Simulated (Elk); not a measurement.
HfB2: equation of state with PBE

Crystal: HfB2.

```xyz
3
Lattice="3.1400 0.0000 0.0000 -1.5700 2.7193 0.0000 0.0000 0.0000 3.4800" Properties=species:S:1:pos:R:3 pbc="T T T"
Hf    0.0000    0.0000    0.0000
B     1.5700    0.9064    1.7400
B     0.0000    1.8129    1.7400
```

- Program: Elk 11.2.3 (patched build)
- Task: equation of state
- Functional: PBE
- Potentials or basis: APW+lo converged
- rgkmax: 10
- k mesh: 10 × 10 × 8
- Occupations: fermi-dirac, width 0.05 eV
- Spin: no spin polarisation

```json
{
  "Equilibrium volume": "9.97 Å³/atom",
  "Bulk modulus at fixed shape and positions": "250 GPa",
  "Pressure derivative of the bulk modulus": "3.9"
}
```

Energy against volume, from the lowest point:
```
volume (Å³/atom)  energy (meV/atom)
           9.311              37.10
           9.509              17.29
           9.707               5.16
           9.905               0.00
          10.103               1.17
          10.301               8.08
          10.499              20.21
```

All runs of the series together: 13 min on 4 threads of Arm Neoverse V1, on a shared host.

Caveat: the cell was scaled at fixed shape and fractional positions, which overstates the stiffness of a crystal with free parameters, most of all of layers and chains. Spin-orbit coupling is left out, which matters for the levels of Hf.
